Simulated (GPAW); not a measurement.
Si:

```
Si
1.0
     0.00000    2.72185    2.72185
     2.72185    0.00000    2.72185
     2.72185    2.72185    0.00000
Si
2
Direct
  0.50000 0.50000 0.50000
  0.75000 0.75000 0.75000
```

Base run:

* Program: GPAW 26.7.0
* Functional: vdW-DF
* Potentials or basis: GPAW PAW data sets (gpaw-data 1.2.1)
* Cutoff: 600 eV
* Basis: pw
* k mesh: 8 × 8 × 8
* Occupations: fermi-dirac, width 0.05 eV
* Spin: no spin polarisation

Its results: band gap on the k mesh 0.84 eV, indirect (least direct gap 2.67 eV).

Problem. After a change of settings the same cell gave: band gap on the k mesh 1.07 eV, indirect (least direct gap 2.79 eV). Which change was it?
A. functional from vdW-DF to SCAN; band points from 100 to 60
B. functional from vdW-DF to LDA; potentials or basis from GPAW PAW data sets (gpaw-data 1.2.1) to JTH PAW 2.0, LDA
C. functional from vdW-DF to TASK
D. functional from vdW-DF to vdW-DF2; band points from 100 to 80

Solution. C.

Not every run made on this cell is shown here.

Cost: 10 timed runs behind this (inputs of 2 atoms) needed 9.4 s to 2.2 min of wall time each (median 33 s), on one thread of various AMD EPYC, Arm Neoverse and Intel Xeon processors. The hosts were shared with other jobs, which can slow a run.
